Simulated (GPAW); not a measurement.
Runs of GPAW 26.7.0 on MgO. Symmetry: Fm-3m, No. 225, cubic system. Conventional cell: a = 4.194 Å, b = 4.194 Å, c = 4.194 Å, α = 90.00°, β = 90.00°, γ = 90.00°. Mg (site symmetry m-3m) is surrounded by 6 O at 2.10 Å. Around O (site symmetry m-3m) lie 6 Mg at 2.10 Å. The cell is a database's computed one.

```csv
task,level,potentials or basis,cell,k mesh,cutoff (eV),smearing,maxiter,optimizer,fmax,max steps,target pressure,mesh quality,gap on the mesh (eV),pressure (GPa),relaxed volume (Å³/atom)
relaxation of cell and atoms,PBEsol,"PAW data sets generated in the run's folder for this functional, pw",relaxed to 2 GPa,11 × 11 × 11,800,fermi-dirac 0.05 eV,150,BFGS,0.02 eV/Å,60,2 GPa,not flagged,4.72,2.0,-
relaxation of cell and atoms,PBEsol,"PAW data sets generated in the run's folder for this functional, pw",relaxed to 20 GPa,11 × 11 × 11,800,fermi-dirac 0.05 eV,150,BFGS,0.02 eV/Å,60,20 GPa,not flagged,(b),19.9,-
relaxation of cell and atoms,PBEsol+D3,"PAW data sets generated in the run's folder for this functional, pw",relaxed,11 × 11 × 11,800,fermi-dirac 0.05 eV,150,BFGS,0.02 eV/Å,60,-,not flagged,4.78,-0.2,-
relaxation of cell and atoms,PBEsol,"PAW data sets generated in the run's folder for this functional, pw",relaxed to 5 GPa,11 × 11 × 11,800,fermi-dirac 0.05 eV,150,BFGS,0.02 eV/Å,60,5 GPa,not flagged,4.89,5.0,-
relaxation of cell and atoms,PBEsol+D3(BJ),"PAW data sets generated in the run's folder for this functional, pw",relaxed,11 × 11 × 11,800,fermi-dirac 0.05 eV,150,BFGS,0.02 eV/Å,60,-,not flagged,4.86,0.0,9.15
relaxation of cell and atoms,PBEsol,"PAW data sets generated in the run's folder for this functional, pw",relaxed,11 × 11 × 11,800,fermi-dirac 0.05 eV,150,BFGS,0.02 eV/Å,60,-,not flagged,4.60,0.0,9.40
single point,PBE,"GPAW PAW data sets (gpaw-data 1.2.1), pw",as given,9 × 9 × 9,600,fermi-dirac 0.05 eV,120,-,-,-,-,not flagged,4.89,(a),-
single point,PBEsol,"PAW data sets generated in the run's folder for this functional, pw","atoms moved at random, drawn with an rms of 0.05 Å",11 × 11 × 11,800,fermi-dirac 0.05 eV,150,-,-,-,-,not flagged,4.78,3.9,-
relaxation of cell and atoms,PBEsol,"PAW data sets generated in the run's folder for this functional, pw",relaxed to 30 GPa,11 × 11 × 11,800,fermi-dirac 0.05 eV,150,BFGS,0.02 eV/Å,60,30 GPa,not flagged,6.06,29.8,-
```

Alike in all rows: no spin polarisation.

Question: Estimate the missing entries.

Answer: (a) 1.9; (b) 5.63.

Caveats: the real-space grid changes only in steps as the cell moves (some runs); the relaxation stopped at its first step, so nothing moved (some runs); the cutoff is short for stress and forces, so pressures can be off by a GPa or more (some runs).

Wall times with 2 atoms in the input: PBE single point, 4.6 s; PBEsol+D3 cell relaxation, 18 s; PBEsol+D3(BJ) cell relaxation, 38 s; PBEsol cell relaxation (5 runs), 38 to 54 s each; PBEsol single point, 2.1 min. They ran on one thread of various AMD EPYC and Arm Neoverse processors. Each time covers all that its run computed. The hosts were shared, so the times are rough.
